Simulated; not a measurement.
## LaNiBN, a database entry at a rescaled volume

```yaml
crystal:
  lattice:
    - [3.73887, 0.00000, 0.00000]
    - [0.00000, 3.73887, 0.00000]
    - [0.00000, 0.00000, 7.65816]
  atoms:
    - { symbol: B, position: [0.75000, 0.75000, 0.44000] }
    - { symbol: B, position: [0.25000, 0.25000, 0.56000] }
    - { symbol: La, position: [0.25000, 0.25000, 0.17000] }
    - { symbol: La, position: [0.75000, 0.75000, 0.83000] }
    - { symbol: N, position: [0.75000, 0.75000, 0.18000] }
    - { symbol: N, position: [0.25000, 0.25000, 0.82000] }
    - { symbol: Ni, position: [0.75000, 0.25000, 0.50000] }
    - { symbol: Ni, position: [0.25000, 0.75000, 0.50000] }
```

Level: PBE, spin-orbit coupling; 420 eV; 7×7×4 Γ-centred mesh; fermi-dirac occupations (width 0.1 eV); the program, fixed geometry.

The state carries no moments; the state need not be the lowest.

- Stress: The pressure is 4.4 GPa (compression positive), so with the atoms held at these fractions the cell would first expand; the forces are large, so a full relaxation may end otherwise. The principal stresses -5.8, 9.5, 9.5 GPa differ, so its shape would change too.
- Electronic structure: It is a metal, with about 1.8 states/eV a cell as the mean within 0.25 eV of the Fermi level, mostly Ni d (33 %), La d (28 %) and B p (18 %).
- Formation energy: -0.51 eV an atom against the elements' usual phases (free molecules for gases, crystals otherwise, with no correction for O₂ or N₂), so it is bound against them; other compounds may still compete. Relaxing would lower it.
- Charges: Bader charges in e: La +1.68, Ni -0.17, B +0.05, N -1.57. In the mean La gives up most and N takes most.

Origin: a database entry at a rescaled volume. Caveats: forces this large suggest misplaced atoms in the database entry; atoms or cell far from equilibrium; the SCF threshold is loose for a stress; f levels without a U or exact exchange are poorly placed.

Cost: the run behind this (8 atoms in its input) took 50 s (wall time) on 4 threads (processor not recorded). The program was a development build.
